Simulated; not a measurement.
## Ta$_{2}$Si (I4/mcm), one atom moved along a line

The calculation used DFT PBEsol, scalar-relativistic, plane waves, PAW. Cutoff 420 eV, Γ-centred 12×12×12 k-points, Gaussian smearing of 0.15 eV. Spin–orbit coupling is left out, which can shift energies with elements as heavy as these. No spin polarisation. Energies are free energies at this smearing, counted from the undisturbed cell; pressure is positive in compression.

The starting cell (relaxed at this level; it needn't be the usual structure):

```
Ta Si
1.0
    -3.06838    3.06838    2.51990
     3.06838   -3.06838    2.51990
     3.06838    3.06838   -2.51990
Ta Si
4 2
Direct
  0.66307 0.83693 0.50000
  0.83693 0.33693 0.17387
  0.33693 0.16307 0.50000
  0.16307 0.66307 0.82613
  0.25000 0.25000 0.00000
  0.75000 0.75000 0.00000
```

Atom 5 (Si) is moved by x along the Cartesian unit vector (0.707, -0.707, 0.000); the cell and all other atoms stay fixed. The cell is metallic on the mesh throughout.

```
  x (Å)  ΔE (meV/cell) force along x on the moved atoms (eV/Å) pressure (GPa)
-0.2000          328.2                                     3.32             1.3
-0.1000           81.3                                     1.63             0.3
 0.0000            0.0                                     0.00             0.0
 0.1500          183.7                                    -2.47             0.7
```

Time and hardware: 4 of the runs behind this (PBEsol single point; inputs of 6 atoms) needed 4.5 s to 3.2 min of wall time each, on 1 to 2 threads of AMD EPYC 9R45 (Zen 5) or Arm Neoverse V1. Launch command of the longest: `dft run input.yaml --threads 1 --pin off --max-ram 2560MiB --backend cpu --events-out ev --progress --plain --runs-dir out`. The hosts were shared with other jobs. The program was a development build.
